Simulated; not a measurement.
**Si: equation of state with r2SCAN**

Si:

```
CELL_PARAMETERS angstrom
2.62054 0.00000 0.00000
-1.31027 2.26946 0.00000
0.00000 0.00000 2.46635
ATOMIC_POSITIONS crystal
Si 0.00000 0.00000 0.00000
```

This isn't the form of Si at room conditions, which is diamond.

```
Program             : unnamed code
Task                : equation of state
Functional          : r2SCAN
Potentials or basis : built-in PAW
Cutoff              : 500 eV
Density cutoff      : 2000 eV
k mesh              : 12 × 12 × 11
Occupations         : fermi-dirac, width 0.05 eV
Spin                : no spin polarisation
```

```
Equilibrium volume                        : 14.91 Å³/atom
Bulk modulus at fixed shape and positions : 114 GPa
Pressure derivative of the bulk modulus   : 4.5
```

Energy against volume, from the lowest point:
```tsv
volume (Å³/atom)	energy (meV/atom)
13.788	34.61
14.081	18.15
14.375	7.27
14.668	1.39
14.961	0.00
15.255	2.64
15.548	8.89
```

All runs of the series together: 52 s on 2 threads of Intel(R) Xeon(R) Processor @ 2.50GHz (Skylake/Cascade Lake) (shared host).

Caveat: the cell was scaled at fixed shape and fractional positions, which overstates the stiffness of a crystal with free parameters, most of all of layers and chains; the PAW data sets were made with another functional, which shifts forces and pressure a little.
